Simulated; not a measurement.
## Is this structure of TiP stable?

Atoms and cell were relaxed at zero pressure (-3.3 % in volume from the start). The relaxed cell:

```
Ti P
1.0
     3.49481    0.00000    0.00000
    -1.74741    3.02660    0.00000
     0.00000    0.00000   11.72704
Ti P
4 4
Direct
  0.33333 0.66667 0.11623
  0.66667 0.33333 0.61623
  0.33333 0.66667 0.38377
  0.66667 0.33333 0.88377
  0.00000 0.00000 0.00000
  0.00000 0.00000 0.50000
  0.66667 0.33333 0.25000
  0.33333 0.66667 0.75000
```

Space group P6_3/mmc (No. 194); conventional cell a = 3.495 Å, b = 3.495 Å, c = 11.727 Å, α = 90.00°, β = 90.00°, γ = 120.00°.

Computed with plane-wave PAW DFT: PBE, 420 eV cutoff, 8×8×3 Γ-centred mesh, fermi-dirac occupations of width 0.011 eV. Spin: none; no U, no spin-orbit coupling.

Where does it lie against the elements?

-1.213 eV an atom at 0 K against the elements' lowest computed crystals and the free molecules of gases, with no empirical correction.

Does it lie on the convex hull?

Among the phases that we computed and relaxed alike, the lowest mixture with other formulas is 21 % P + 79 % Ti₇P₄ (shares of atoms). The cell lies 308 meV an atom below it, so this formula doesn't split. No lower structure of the same formula is in the table beyond the error of 20 meV, so it is stable at this level.

The start was: a database entry at a slightly scaled volume.

Caveats: differences under 20 meV an atom lie within the error of meshes and cutoff; no moments were allowed, so a magnetic state may lie lower; the relaxation keeps the start's symmetry, so a distorted cell may lie lower.

Cost: the run behind this (8 atoms in its input) took 70 s on 2 threads of Arm Neoverse V1. The command was `dft run input.yaml --threads 2 --pin off --max-ram 3584MiB --backend cpu --events-out ev --progress --plain --runs-dir out`. The host was shared, so the time is rough. The program was a development build.
